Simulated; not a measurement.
Crystal: ZrO2.

```xyz
12
Lattice="5.1487 0.0000 0.0000 0.0000 5.2023 0.0000 -0.8478 0.0000 5.2552" Properties=species:S:1:pos:R:3 pbc="T T T"
Zr    0.8210    2.3946    3.7259
Zr    3.0560    4.9958    4.1568
Zr    3.4799    2.8077    1.5293
Zr    1.2449    0.2065    1.0983
O    -0.3601    0.8766    4.4474
O     4.2372    3.4777    3.4353
O     4.6611    4.3257    0.8077
O     0.0637    1.7246    1.8199
O     1.4816    3.8710    5.1459
O     2.3954    1.2699    2.7369
O     2.8193    1.3313    0.1093
O     1.9055    3.9324    2.5183
```

```yaml
Program: an electronic-structure code
Task: relaxation of cell and atoms
Functional: PBE
Potentials_or_basis: built-in PAW
Cutoff: "420 eV (not typed: the program's choice for these potentials)"
k_mesh: 5 × 5 × 5
Occupations: fermi-dirac, width 0.05 eV
Spin: no spin polarisation
```

At the start: volume 11.73 Å³/atom.

Where does the relaxation end?

It ends after 9 steps and the volume is 12.02 Å³/atom (+2.5 %); space group P2_1/c (No. 14, to 0.05 Å).

Step by step:
| step | energy change (eV) | largest force (eV/Å) | volume (Å³) |
| --- | --- | --- | --- |
| 1 | 0.0000 | 0.1391 | 140.76 |
| 2 | -0.0343 | 0.1023 | 144.44 |
| 3 | -0.0406 | 0.0766 | 143.90 |
| 4 | -0.0413 | 0.1390 | 144.13 |
| 5 | -0.0440 | 0.0351 | 143.97 |
| 6 | -0.0439 | 0.0059 | 144.07 |
| 7 | -0.0597 | 0.0069 | 144.07 |
| 8 | -0.0592 | 0.0021 | 144.23 |
| 9 | -0.0599 | 0.0021 | 144.23 |

Final structure:
```yaml
crystal:
  lattice:
    - [5.18953, 0.00000, -0.02434]
    - [0.00000, 5.24214, 0.00000]
    - [-0.87933, 0.00000, 5.30573]
  atoms:
    - { symbol: Zr, position: [0.27577, 0.45621, 0.71002] }
    - { symbol: Zr, position: [0.72423, 0.95621, 0.78998] }
    - { symbol: Zr, position: [0.72423, 0.54379, 0.28998] }
    - { symbol: Zr, position: [0.27577, 0.04379, 0.21002] }
    - { symbol: O, position: [0.06503, 0.17361, 0.85002] }
    - { symbol: O, position: [0.93497, 0.67361, 0.64998] }
    - { symbol: O, position: [0.93497, 0.82639, 0.14998] }
    - { symbol: O, position: [0.06503, 0.32639, 0.35002] }
    - { symbol: O, position: [0.45095, 0.74325, 0.97552] }
    - { symbol: O, position: [0.54905, 0.24325, 0.52448] }
    - { symbol: O, position: [0.54905, 0.25675, 0.02448] }
    - { symbol: O, position: [0.45095, 0.75675, 0.47552] }
```

Caveat: the plane-wave basis is chosen anew once the cell has moved, so the energies of steps on either side of that aren't comparable; the pressure holds a Pulay correction of +0.7 GPa for the finite cutoff.

The PBE cell relaxation behind this (12 atoms in its input) took 57 s of wall time on 4 threads of Intel Xeon at 2.7 GHz, with a peak memory of 0.71 GiB. Command: `dft run input.yaml --threads 4 --pin off --max-ram 11264MiB --backend cpu --events-out ev --progress --plain --runs-dir out`. The host was shared with other jobs. The program was a development build.
